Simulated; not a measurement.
**How much does the functional matter for the cell of P₂W?**

The starting cell is an entry of the Crystallography Open Database (1983):

```
P W
1.0
     4.25000   -1.58400    0.00000
     4.25000    1.58400    0.00000
    -3.66134    0.00000    6.50659
P W
4 2
Direct
  0.13800 0.13800 0.02410
  0.86200 0.86200 0.97590
  0.59880 0.59880 0.39680
  0.40120 0.40120 0.60320
  0.84180 0.84180 0.29350
  0.15820 0.15820 0.70650
```

Atoms and cell were relaxed at zero pressure with plane-wave PAW DFT (one set of PAW datasets, made under PBE, for all functionals; 420 eV, r2SCAN 500 eV; 6×6×3 Γ-centred mesh, fermi-dirac occupations of width 0.100 eV; no spin polarisation, no spin-orbit coupling, no dispersion correction), keeping the symmetry (C2/m, No. 12).

**Question.** How do the functionals compare with each other and with the entry?

**Answer.** The relaxed conventional cells:

```
functional  a (Å)  b (Å)  c (Å)   β (°)  volume (Å³/atom)  formation energy (eV/atom)
       LDA  8.423  3.138  7.397  119.13             14.23                      -0.498
    PBEsol  8.464  3.152  7.435  119.14             14.44                      -0.480
       PBE  8.534  3.195  7.491  119.13             14.87                      -0.390
    r2SCAN  8.490  3.198  7.454  119.17             14.73                      -0.381
 the entry  8.500  3.168  7.466  119.37             14.60                           –
```

LDA gives the smallest volume and PBE the largest, 4.5 % more, the usual order, since LDA overbinds and PBE's gradient terms loosen the lattice. Against the entry's volume: LDA -2.5 %, PBEsol -1.1 %, PBE +1.8 %, r2SCAN +0.9 %; r2SCAN and PBEsol come about as near. The formation energies span 0.12 eV an atom, lowest under LDA.

Caveats: each relaxation keeps the start's symmetry, so a distorted cell may lie lower; computed cells are at 0 K with fixed nuclei, while the entry holds thermal expansion, often some tenths of a per cent in volume and more in soft crystals; no spin-orbit coupling, which moves formation energies of heavy elements; formation energies are at zero smearing against the elements' usual phases under the same functional, gases as free molecules, uncorrected.

Timing: 5 timed runs behind this (inputs of 6 atoms) needed 17 to 52 s of wall time each (median 24 s), on 2 threads of Intel Xeon Platinum 8488C (Sapphire Rapids). Launch command: `dft run input.yaml --threads 2 --pin off --max-ram 5632MiB --backend cpu --events-out ev --progress --plain --runs-dir out`. The hosts were shared, and the program was a development build.
